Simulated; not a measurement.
# What a change of settings does to a run on GdIn

The cell is the one relaxed in the Materials Project (mp-19819), not relaxed further here; entries there can be hypothetical. The listed cell was then made from it by scaling, straining or moving an atom.

First run: DFT, PBEsol, PAW with the program's default frozen-core files, scalar-relativistic.

Command: `dft run input.yaml --threads 1 --pin off --max-ram 3072MiB --backend cpu --events-out ev --progress --plain --runs-dir out` The run took about 25 s on 1 thread of a shared machine.

```yaml
crystal:
  lattice:
    - [3.8123323761, 0.0, 0.0]
    - [0.0, 3.8123323761, 0.0]
    - [0.0, 0.0, 3.6869966746]
  atoms:
    - { symbol: Gd, position: [0.0, 0.0, 0.0], spin: 7.0 }
    - { symbol: In, position: [0.5, 0.5, 0.5] }
magnetization:
  spin_polarized: true
kpoints:
  mp_grid: { grid: [9, 9, 9] }
scf:
  occupations: { method: fermi_dirac, width: 0.05 }
hamiltonian:
  xc: pbesol
  pseudopotentials: { kind: paw }
output:
  forces: true
  stress: true
  eigenvalues: true
  efg: { contact_densities: true }
  write_density: true
  write_potential: true
  elf: true
  volumetric_format: npy
```

Result: converged; pressure -1.17 GPa; moment 7.20 μB; 10 SCF iterations.

Where the f shell is localised, expect the real compound to differ from this run without U.

Spin–orbit coupling is left out, though it moves levels of the heavy atoms by tenths of an eV or more.

The input is then changed:

```diff
@@ -13,4 +13,6 @@
 scf:
   occupations: { method: fermi_dirac, width: 0.05 }
+  n_extra_bands: 2
+  initial_density: { chi_scale: 0.3 }
 hamiltonian:
   xc: pbesol
@@ -21,7 +23,5 @@
   eigenvalues: true
   efg: { contact_densities: true }
-  write_density: true
-  write_potential: true
-  elf: true
-  volumetric_format: npy
+basis:
+  ecutwfc: "700 eV"
```

What does the second run give?

It was refused before any iteration. The program says:
```
Error: inconsistent input (scf.n_extra_bands): n_bands = 18 cannot host the net starting moment |Σ_I m_I| = 7.0000 μB: with N_el = 31 the majority spin channel must hold (N_el + |M|)/2 = 19.0000 electrons at no more than one per band — at least 19 bands (18 bands cap the reachable moment at 2·n_bands − N_el = 5.0000 μB); raise scf.n_extra_bands until at least 19 bands are solved (omitted, it auto-derives to 23) or lower the seeds (crystal.atoms[].spin / magnetization.per_species / magnetization.initial_magnetization)
```
